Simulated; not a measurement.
LiPb: computed DOS

```yaml
crystal:
  lattice:
    - [3.52200, 0.00000, 0.00000]
    - [0.00000, 3.52200, 0.00000]
    - [0.00000, 0.00000, 3.52200]
  atoms:
    - { symbol: Li, position: [0.50000, 0.50000, 0.50000] }
    - { symbol: Pb, position: [0.00000, 0.00000, 0.00000] }
```

The cell is COD entry 1522614, as deposited and not checked against the literature; nothing was relaxed. It is an old determination, and later ones may differ.

No spin–orbit coupling, which matters for the heavy atoms here.

Theory: DFT, PBE, all-electron LAPW, scalar-relativistic.

Numerical set-up: a Γ-centred 10×10×10 k mesh, Fermi–Dirac smearing of 0.03 eV, basis error target 0.5 meV/atom, no spin polarisation.

States per eV and cell, averaged over 0.4 eV, from -10.6 to 2.0 eV, with energies (bin centres) from the Fermi level; empty bins are left out. 

```csv
E (eV),total
-10.5,0.05
-10.1,0.25
-9.7,0.38
-9.3,0.54
-8.9,0.81
-8.5,0.76
-8.1,0.68
-7.7,0.60
-7.3,0.46
-6.9,0.24
-6.5,0.14
-6.1,0.07
-5.7,0.01
-3.7,0.22
-3.3,0.50
-2.9,0.79
-2.5,1.00
-2.1,0.96
-1.7,0.92
-1.3,0.86
-0.9,0.86
-0.5,0.79
-0.1,0.64
0.3,0.68
0.7,0.65
1.1,0.63
1.5,0.65
1.9,0.70
```

Cost: the run behind this (2 atoms in its input) took 16 s of wall time on one thread (processor not recorded). Command: `dft run input.yaml --threads 1 --pin off --max-ram 2048MiB --backend cpu --events-out ev --progress --plain --runs-dir out`. The program was a development build.
